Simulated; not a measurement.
**Si₃N₄: a prediction, then the measurements**

Method: DFT PBEsol, scalar-relativistic, plane waves, PAW.

Plane waves to 420 eV, a k mesh through Γ of 6×6×6 on the computed 14-atom cell and Gaussian smearing (0.02 eV); no spin polarisation.

Relaxed structure, symmetry kept:

```cif
data_structure
_symmetry_space_group_name_H-M 'Fd-3m:1'
_symmetry_Int_Tables_number 227
_cell_length_a 7.7440
_cell_length_b 7.7440
_cell_length_c 7.7440
_cell_angle_alpha 90.000
_cell_angle_beta 90.000
_cell_angle_gamma 90.000
_cell_volume 464.40
loop_
_atom_site_label
_atom_site_type_symbol
_atom_site_symmetry_multiplicity
_atom_site_Wyckoff_symbol
_atom_site_fract_x
_atom_site_fract_y
_atom_site_fract_z
_atom_site_occupancy
Si1 Si 16 d 0.37500 0.87500 0.12500 1
Si2 Si 8 a 0.25000 0.25000 0.25000 1
N1 N 32 e 0.36755 0.86755 0.36755 1
```

```json
{
 "Space group": "Fd-3m (No. 227)",
 "Volume per atom": "8.29 Å³",
 "Formation energy from the elements' standard states (uncorrected)": "-1.142 eV/atom",
 "Kohn–Sham band gap": "3.29 eV, indirect from (0.000, 0.167, -0.167) to Γ",
 "Löwdin character of the top 1 eV of the valence band": "N 2p 92 %",
 "Löwdin character of the lowest 1 eV of the conduction band": "Si 3p 41 %, Si 3s 27 %, N 2s 13 %, N 2p 9 %, unprojected 10 %",
 "Electron masses at the edge by Cartesian direction of the standard setting (m_e; degenerate bands sorted by energy; no spin-orbit coupling)": "x: 0.59, 0.33, 0.33; y: 0.59, 0.33, 0.33; z: 0.59, 0.33, 0.33",
 "Hole masses at the edge by Cartesian direction of the standard setting (m_e; degenerate bands sorted by energy; no spin-orbit coupling)": "x: 1.1; y: 0.66; z: 0.66",
 "Bulk modulus": "307 GPa",
 "Its pressure derivative": "4.1",
 "Electronic dielectric constant xx, yy, zz of the standard setting (independent particles)": "5.5, 5.5, 5.5"
}
```

**Measured values to compare with.**

“Transparent polycrystalline cubic silicon nitride”, 2017, pmc:5355983 reports, for a ceramic of Si3N4: lattice constant a 7.7373 ± 0.0006 Å; bulk modulus 290 ± 5 GPa.

“Photoluminescence and electronic transitions in cubic silicon nitride”, 2016, pmc:4698759 quotes, for a powder of Si3N4: band gap 4.3 ± 0.25 eV (optical).

A measured lattice constant a of Si3N4 is 7.7373 Å (ceramic; the paper above); the calculated 7.744 Å misses it by +0.1 %. 2 values of this kind are on record (7.7373 to 7.7381 Å); this one was drawn at random, those with a stated uncertainty first. The calculation is for 0 K without zero-point motion. Against the measured band gap of Si3N4, 4.3 eV (optical; powder; quoted in the paper above), the calculated 3.29 eV is off by -1.01 eV. 2 values of this kind are on record (4.3 to 4.8 eV); this one was drawn at random, those with a stated uncertainty first. Kohn–Sham gaps of semilocal functionals fall short of measured ones as a rule. Measured bulk modulus of Si3N4: 290 GPa (powder; quoted in the paper above). This calculation gives 307 GPa (+6.0 %). 2 values of this kind are on record (290 to 308 GPa); this one was drawn at random among those near their median, those with a stated uncertainty first.

This form isn't the usual stable structure of the compound. A gap measured on a powder or ceramic can differ from the single crystal's.

Cost: 14 of the runs behind this (inputs of 2 to 14 atoms) took 0.85 to 47 s of wall time each (median 5.6 s), on 1 to 4 threads of Arm Neoverse N1 or Intel Xeon Platinum 8488C (Sapphire Rapids), where recorded. For example: PBEsol relaxation (7 runs), 4.7 to 6.3 s each on 4 threads; PBEsol single point, 12 s on 4 threads; PBEsol cell relaxation, 23 s on 4 threads. Launch command of the longest: `dft run input.yaml --threads 4 --pin off --max-ram 10240MiB --backend cpu --events-out ev --progress --plain --runs-dir out`. Each time covers all that its run computed. Some hosts were shared, and the program was a development build.
